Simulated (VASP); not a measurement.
NbPO5:

```
CELL_PARAMETERS angstrom
6.49166 0.00000 0.00000
0.00000 6.49166 0.00000
0.00000 0.00000 4.26716
ATOMIC_POSITIONS crystal
Nb 0.50000 0.00000 0.22248
Nb 0.00000 0.50000 0.77752
P 0.50000 0.50000 0.50000
P 0.00000 0.00000 0.50000
O 0.50000 0.00000 0.80583
O 0.00000 0.50000 0.19417
O 0.02078 0.80629 0.70617
O 0.97922 0.19371 0.70617
O 0.69371 0.52078 0.70617
O 0.30629 0.47922 0.70617
O 0.47922 0.69371 0.29383
O 0.52078 0.30629 0.29383
O 0.80629 0.97922 0.29383
O 0.19371 0.02078 0.29383
```

The cell comes from a database or a generator and needn't be the stable form of this composition.

Base run:

| Quantity | Value |
| --- | --- |
| Program | VASP 6.6.1 |
| Functional | r2SCAN |
| Potentials or basis | VASP PAW PBE potentials, release 64 (Nb_sv, P, O) |
| Cutoff | 520 eV |
| k mesh | 3 × 3 × 5 |
| Occupations | fermi-dirac, width 0.02 eV |
| Spin | no spin polarisation |

Its results: band gap on the k mesh 3.71 eV, indirect (least direct gap 3.83 eV); pressure -8.8 GPa; largest force 1.099 eV/Å.

Task: The run is repeated on the same cell with these changes: functional from r2SCAN to PBE; further incar settings from ALGO = Normal; EDIFF = 1e-08; NBANDS = 61 to ALGO = Fast; EDIFF = 1e-08; NBANDS = 61. What comes out?

Result: Band gap on the k mesh 3.29 eV, indirect (least direct gap 3.42 eV); pressure -3.2 GPa; largest force 0.863 eV/Å.

Caveats: an odd mesh through Γ misses points on the zone boundary, where band edges often lie; the PAW data sets were made with another functional, which shifts forces and pressure a little (some runs).

Time and hardware: of two timed runs behind this (inputs of 14 atoms), the shorter took 7.2 min of wall time and the longer 7.3 min, on one MPI rank of Intel Xeon Platinum 8375C (Ice Lake). Launch command: `mpirun -np 1 vasp_std > vasp.out`. The hosts were shared, so the times are rough.
